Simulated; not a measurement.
Input of a run:

Contents of input.yaml:

```yaml
crystal:
  lattice:
    - [1.4720562901, 0.8498920953, 6.0193976397]
    - [-1.4720562901, 0.8498920953, 6.0193976397]
    - [0.0, -1.6997841907, 6.0193976397]
  atoms:
    - { symbol: Pd, position: [0.0, 0.0, 0.0] }
    - { symbol: Cr, position: [0.5, 0.5, 0.5], spin: 3.0 }
    - { symbol: O, position: [0.11132591, 0.11132591, 0.11132591] }
    - { symbol: O, position: [0.88867409, 0.88867409, 0.88867409] }
hamiltonian:
  xc: pbesol
  pseudopotentials: { kind: paw }
magnetization:
  spin_polarized: true
kpoints:
  mp_grid: { grid: [7, 7, 7] }
scf:
  occupations: { method: fermi_dirac, width: 0.05 }
output:
  forces: true
  stress: true
elastic:
  mode: relaxed_ion
  stencil: two_point
```

Potentials or basis: built-in PAW.

Run with:

```console
$ dft run input.yaml --threads 2 --pin off --max-ram 5632MiB --backend cpu --events-out ev --progress --plain --runs-dir out
```

Problem. What does it give for the Voigt bulk modulus?

Solution. 184 GPa.

Problem. What does it give for the pressure?

Solution. -4.6 GPa.

Problem. Predict the band gap on the k mesh.

Solution. None (metal or under the smearing width).

Problem. Estimate the net moment.

Solution. 2.72 μB per cell.

Stress tensor (GPa, compression positive):
```
-4.08  0.00  0.00
 0.00 -4.08  0.00
 0.00  0.00 -5.64
```

Caveat: the cell is more than 3 GPa from zero pressure, which shifts response properties; elastic constants of metals need much finer meshes, so these are rough; the pressure holds a Pulay correction of +0.6 GPa for the finite cutoff; a cell with one magnetic atom can't hold antiferromagnetic order, which such compounds often take; semilocal functionals often make such compounds metallic where correlation or magnetic order opens a gap, which also shifts bond lengths; the PAW data sets come from PBE, with cores solved anew for the run's functional, which leaves a small shift of forces and pressure. With open d or f shells a metallic result of PBEsol can be an artefact of self-interaction; +U or a hybrid may open a gap.

Run time: the PBEsol elastic-constant run behind this (4 atoms in its input) took 80 s on 2 threads of Intel Xeon 6975P-C (Granite Rapids), with a peak memory of 0.68 GiB. The host was shared with other jobs. The program was a development build.
